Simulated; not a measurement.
Crystal: YSn3.

```xyz
4
Lattice="4.7003 0.0000 0.0000 0.0000 4.7003 0.0000 0.0000 0.0000 4.7003" Properties=species:S:1:pos:R:3 pbc="T T T"
Sn    0.0000    2.3502    2.3502
Sn    2.3502    0.0000    2.3502
Sn    2.3502    2.3502    0.0000
Y     0.0000    0.0000    0.0000
```

The cell is a database's computed one.

```yaml
Program: an electronic-structure code
Task: single point
Functional: PBE
Potentials_or_basis: built-in PAW
Cutoff: "420 eV (not typed: the program's choice for these potentials)"
k_mesh: 6 × 6 × 6
Occupations: fermi-dirac, width 0.05 eV
Spin: no spin polarisation
```

On this cell: pressure 1.1 GPa; largest force zero by symmetry; band gap on the k mesh none (metal or under the smearing width).

The same run follows on a disturbed copy (atoms moved at random, drawn with an rms of 0.05 Å):

```
Sn Y
1.0
     4.70033    0.00000    0.00000
     0.00000    4.70033    0.00000
     0.00000    0.00000    4.70033
Sn Y
3 1
Cartesian
  -0.0381 2.3514 2.2933
  2.3109 0.0226 2.3303
  2.3460 2.3462 -0.0242
  -0.0090 0.0649 0.0332
```

Problem. What changes?

Solution. The energy (extrapolated to zero smearing) moves by +6.4 meV/atom; pressure 1.2 GPa; largest force 0.429 eV/Å; band gap on the k mesh none (metal or under the smearing width).

Forces in eV/Å, atoms in the order of the input:
```
Sn   0.032  0.191  0.269
Sn   0.074 -0.102  0.122
Sn  -0.064  0.207 -0.082
Y   -0.042 -0.295 -0.309
```

Stress tensor (GPa, compression positive):
```
 1.18 -0.01  0.05
-0.01  1.23  0.09
 0.05  0.09  1.22
```

Of two timed runs behind this (PBE single point; inputs of 4 atoms), the shorter took 6.5 s of wall time and the longer 31 s, on one thread of Intel Xeon at 2.3 GHz. Launch command: `dft run input.yaml --threads 1 --pin off --max-ram 3584MiB --backend cpu --events-out ev --progress --plain --runs-dir out`. The hosts were shared, so the times are rough. The program was a development build.
